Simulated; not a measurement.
Runs of the program on CoPd. Symmetry: R-3m, No. 166, trigonal system. The conventional cell has a = 2.692 Å, b = 2.692 Å, c = 12.882 Å, α = 90.00°, β = 90.00°, γ = 120.00°. Pd (site symmetry -3m) is surrounded by 6 Co at 2.65 Å and 6 Pd at 2.69 Å. Co (site symmetry -3m) is surrounded by 6 Pd at 2.65 Å and 6 Co at 2.69 Å. The cell comes from a database or a generator and needn't be the stable form of this composition.

```csv
task,level,potentials or basis,cutoff (eV),basis error allowed,pressure (GPa),moment (μB),V0 of scaled cells (Å³/atom),B0 (GPa)
equation of state,PBEsol,"all-electron LAPW, scalar-relativistic",-,0.0005 eV/atom,-,-,12.77,215
band structure,r2SCAN,"all-electron LAPW, scalar-relativistic",280,0.001 eV/atom,-1.0,2.22,-,-
band structure,LDA,"all-electron LAPW, scalar-relativistic",280,0.001 eV/atom,(b),2.17,-,-
band structure,PBEsol,"all-electron LAPW, inner shells corrected to Dirac's equation",280,0.001 eV/atom,-10.1,2.19,-,-
equation of state,PBEsol,"all-electron LAPW, scalar-relativistic",-,0.001 eV/atom,-,-,12.77,215
band structure,PBEsol,all-electron PAW datasets made for the crystal,280,-,-10.1,2.19,-,-
band structure,PBEsol,"all-electron LAPW, non-relativistic",280,0.001 eV/atom,-3.0,(a),-,-
band structure,PBEsol,"all-electron LAPW, scalar-relativistic",280,0.001 eV/atom,-10.1,2.19,-,-
```

Alike in all rows: spin collinear, ferromagnetic start; cell as given; k mesh 11 × 11 × 11; smearing fermi-dirac 0.05 eV.

Task: Estimate the missing entries.

Result: (a) 2.14; (b) -16.3.

Caveats: the cell was scaled at fixed shape and fractional positions, which overstates the stiffness of a crystal with free parameters, most of all of layers and chains (some runs); relativity is left out, which matters for the heavier elements (some runs).

Not every run made on this cell is shown here.

Wall-clock times with 2 atoms in the input: PBEsol band structure (4 runs), 38 to 57 s each; LDA band structure, 53 s; r2SCAN band structure, 12 min; PBEsol equation of state (2 runs), 14 to 23 min each. They ran on 2 threads of various AMD EPYC, Arm Neoverse and Intel Xeon processors. The times give a sense of scale, and aren't a controlled comparison. The hosts were shared with other jobs. The program was a development build.
